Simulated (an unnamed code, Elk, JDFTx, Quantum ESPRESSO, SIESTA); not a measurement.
**CaO: programs and potentials compared**

```
Ca O
1.0
     0.00000    2.40356    2.40356
     2.40356    0.00000    2.40356
     2.40356    2.40356    0.00000
Ca O
1 1
Direct
  0.00000 0.00000 0.00000
  0.50000 0.50000 0.50000
```

The cell is a database's computed one, not the measured one.

Alike in all runs: task equation of state; functional PBEsol; k mesh 10 × 10 × 10; occupations fermi-dirac, width 0.05 eV; no spin polarisation; no spin-orbit coupling.

| program and potentials | plane-wave cutoff (eV) | notes | equilibrium volume (Å³/atom) | bulk modulus (GPa) |
| --- | --- | --- | --- | --- |
| SIESTA, files PseudoDojo sr-pbesol-0.4.1-standard, DZP (energy shift 0.003 Ry; two zetas on semicore shells; d shell added on Ca) | - | atomic basis | 13.60 | 118.4 |
| Elk, all-electron APW+lo, large basis | - | - | 13.54 | 115.3 |
| unnamed code, all-electron LAPW, scalar-relativistic | - | - | 13.54 | 115.4 |
| Quantum ESPRESSO, PseudoDojo 0.4.1 SR PBEsol standard | 1143 | - | 13.51 | 115.6 |
| JDFTx, PseudoDojo-SR-PBEsol-0.4.1-standard | 1143 | - | 13.51 | 115.6 |

The equilibrium volume spans 13.51 (Quantum ESPRESSO, PseudoDojo 0.4.1 SR PBEsol standard) to 13.60 Å³/atom (SIESTA, files PseudoDojo sr-pbesol-0.4.1-standard, DZP (energy shift 0.003 Ry; two zetas on semicore shells; d shell added on Ca)), with all-electron results at 13.54. The bulk modulus spans 115.3 (Elk, all-electron APW+lo, large basis) to 118.4 GPa (SIESTA, files PseudoDojo sr-pbesol-0.4.1-standard, DZP (energy shift 0.003 Ry; two zetas on semicore shells; d shell added on Ca)), with all-electron results at 115.3 to 115.4. Rows in atomic bases carry the error of their basis and grid, which can be large.

The functional is the same throughout but for its coding, so the spread measures potentials, basis and numerics; runs on potential files found faulty are left out.

Wall times with 2 atoms in the input: PBEsol equation of state in the unnamed code, 39 s on one thread, on Arm Neoverse V1. The hosts were shared with other jobs. The unnamed code was a development build. Quantum ESPRESSO was version 7.5.
